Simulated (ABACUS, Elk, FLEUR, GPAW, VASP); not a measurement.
## Fitting the PBEsol energy curve of CaO

The structure is cubic, space group Fm-3m (No. 225). Conventional cell: a = 4.807 Å, b = 4.807 Å, c = 4.807 Å, α = 90.00°, β = 90.00°, γ = 90.00°. Around Ca (site symmetry m-3m) lie 6 O at 2.40 Å. O (site symmetry m-3m) is surrounded by 6 Ca at 2.40 Å.

The cell is a database's computed one, not the measured one.

The cell was scaled at fixed shape and fractions and run with VASP, PBE PAW files Ca_sv, O, 520 eV; PBEsol, k mesh 10 × 10 × 10 on the cell of 2 atoms, fermi-dirac occupations of 0.05 eV, no spin polarisation, no spin-orbit coupling. The potentials were made for PBE. Energies are those that the program minimises, any entropy of the smearing included.

```tsv
V (Å³/atom)	energy over the lowest row (meV/atom)
13.0524	9.83
13.3301	?
13.6078	0.00
13.8855	1.50
14.1632	6.69
14.4410	15.19
14.7187	26.64
```

Q: Fit the third-order Birch-Murnaghan form, give V0, B0 and B′, and predict the energy left open.

A: With y = (V0/V)^(2/3), E = E0 + (9 V0 B0/16) [(y - 1)³ B′ + (y - 1)² (6 - 4y)]. Least squares through the rows shown give V0 = 13.6405 Å³/atom, E0 = -0.03 meV, B0 = 115.1 GPa (1 eV/Å³ = 160.218 GPa) and B′ = 4.43, with a largest miss of 0.00 meV. At V = 13.3301 the form with these constants gives 2.62 meV; the run gave 2.62 meV an atom. Other set-ups at this level, from all their volumes (Å³/atom, GPa): ABACUS, PseudoDojo NC SR 0.4.1 PBEsol standard, plane waves: V0 13.509, B0 115.6; Elk, all-electron APW+lo, large basis: V0 13.539, B0 115.3; FLEUR, all-electron, FLAPW: V0 13.539, B0 115.7; GPAW, PAW data sets generated for this functional: V0 13.639, B0 115. Measured volume: 13.91 Å³/atom (a printed reference work), so the fit lies -1.9 % from it. The runs are for a static lattice.

Wall time with 2 atoms in the input: PBEsol equation of state in GPAW, 2.3 min on one thread. Time covers all that its run computed. The hosts were shared with other jobs, which can slow a run.
